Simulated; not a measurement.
# Light or heavy electrons for an n-channel?

Plane-wave DFT, PBEsol, scalar-relativistic PAW potentials, cutoff 420 eV, no spin-orbit coupling; no spin polarisation. Relaxed crystals whose conduction band edge is a single valley at Γ; masses by central differences along the Cartesian axes of the standard setting. A star marks a structure that wasn't matched here to a measured phase, so it may never have been made and needn't be stable; unstarred phases aren't always the most stable ones.

```tsv
crystal	gap (eV)	gap kind	m_x	m_y	m_z (mₑ)
AlGaAs₂ (R3m)*	0.82	direct	0.0554	0.0554	0.0818
SnS₂ (I-42d)*	1.74	direct	0.301	0.301	0.3
SnO₂ (I4_1/amd)*	1.53	indirect	0.225	0.225	0.201
GaN (P6_3mc)	1.88	direct	0.173	0.173	0.156
InGa₂N₃ (Cmc2_1)*	1.00	direct	0.111	0.11	0.106
Ga₂AsP (R3m)*	0.96	direct	0.0774	0.0774	0.0915
```

Q: Take a film 7 nm thick, normal along z, current along x, at 300 K. Work out the injection velocity, the density-of-states capacitance and the confinement shift.

A: For a non-degenerate gas v_T = √(2k_BT/πm_x) = 5.38×10⁶ cm/s ÷ √(m_x/mₑ); one valley with both spins has C_Q = e²√(m_x m_y)/πħ² = 66.9 μF/cm² × √(m_x m_y)/mₑ; hard walls lift the first subband by ħ²π²/(2m_z t²) = 376 meV nm² ÷ (t² m_z/mₑ).
```csv
crystal,v_T (10⁷ cm/s),C_Q (μF/cm²),shift (meV)
AlGaAs₂ (R3m)*,2.29,3.7,94
SnS₂ (I-42d)*,0.98,20.1,26
SnO₂ (I4_1/amd)*,1.13,15.1,38
GaN (P6_3mc),1.29,11.6,49
InGa₂N₃ (Cmc2_1)*,1.61,7.4,72
Ga₂AsP (R3m)*,1.93,5.2,84
```

Q: With a gate oxide of 1 nm equivalent thickness (3.45 μF/cm²), which gives the most current per gate overdrive in the ballistic limit?

A: The gate capacitance is the series value C_G = 1/(1/C_ox + 1/C_Q), and the current goes as C_G v_T: AlGaAs₂ (R3m)* 1.00, Ga₂AsP (R3m)* 0.98, InGa₂N₃ (Cmc2_1)* 0.93, GaN (P6_3mc) 0.84, SnO₂ (I4_1/amd)* 0.78, SnS₂ (I-42d)* 0.71 (relative). For an isotropic mass C_G v_T peaks where C_Q = C_ox, at about 0.05 mₑ. This measure doesn't part those within 10 % of the top value: AlGaAs₂ (R3m)*, Ga₂AsP (R3m)*, InGa₂N₃ (Cmc2_1)*. C_Q is the degenerate value and v_T the non-degenerate one; at high drain bias only forward-going states fill, which halves C_Q, while degeneracy raises the velocity, so values within about 10 % of each other aren't ranked. Scattering and the charge centroid are left out, and so are side valleys, which confinement lifts less and can make the lowest. Semilocal functionals give gaps too small and so, as a rule, masses too light.

Cost: about 29 core-minutes for the runs cited, on Intel Xeon Platinum 8488C (Sapphire Rapids), Arm Neoverse N1, Intel Xeon Platinum 8375C (Ice Lake) and other processors (shared hosts).